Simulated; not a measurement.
Runs of the program on BiClO. It takes space group P4/nmm (No. 129, tetragonal). Conventional cell: a = 3.886 Å, b = 3.886 Å, c = 7.349 Å, α = 90.00°, β = 90.00°, γ = 90.00°. Bi (site symmetry 4mm) is surrounded by 4 O at 2.31 Å. Around Cl (site symmetry 4mm) lie 5 Bi at 3.06 to 3.50 Å and 4 O at 3.24 Å and 4 Cl at 3.50 Å. O (site symmetry -4m2) has 4 Bi at 2.31 Å as nearest neighbours.

```tsv
level	cell	target pressure (GPa)	gap on the mesh (eV)	pressure (GPa)	relaxed volume (Å³/atom)
PBEsol	relaxed	0	2.52	0.0	18.46
PBEsol	relaxed to 10 GPa	10	2.73	10.0	-
PBEsol	relaxed to 30 GPa	30	(a)	30.0	-
PBEsol+D3(BJ)	relaxed	-	2.61	0.0	17.68
PBEsol	relaxed to 5 GPa	5	(b)	5.0	-
```

Alike in all rows: task relaxation of cell and atoms; potentials or basis built-in PAW; no spin polarisation; k mesh 7 × 7 × 4; cutoff (eV) 420; smearing fermi-dirac 0.05 eV.

Fill in the values left out.

(a) 2.76; (b) 2.67.

Caveats: odd divisions of the mesh miss points on the zone boundary, where band edges often lie, so the gap on the mesh can be too wide; the plane-wave basis is chosen anew once the cell has moved, so the energies of steps on either side of that aren't comparable; spin-orbit coupling is left out, which as a rule narrows the gap of such compounds by several tenths of an eV; the PAW data sets come from PBE, with cores solved anew for the run's functional, which leaves a small shift of forces and pressure; the volume moved by over 15 % (some runs).

A k mesh can miss the band edges, and the runs leave out spin-orbit coupling on Bi.

Wall-clock times with 6 atoms in the input: PBEsol+D3(BJ) cell relaxation, 29 s; PBEsol cell relaxation (4 runs), 23 to 36 s each. They ran on 2 threads of Arm Neoverse V1. Launch command: `dft run input.yaml --threads 2 --pin off --max-ram 5632MiB --backend cpu --events-out ev --progress --plain --runs-dir out`. Each time covers all that its run computed. The hosts were shared, so the times are rough. The program was a development build.
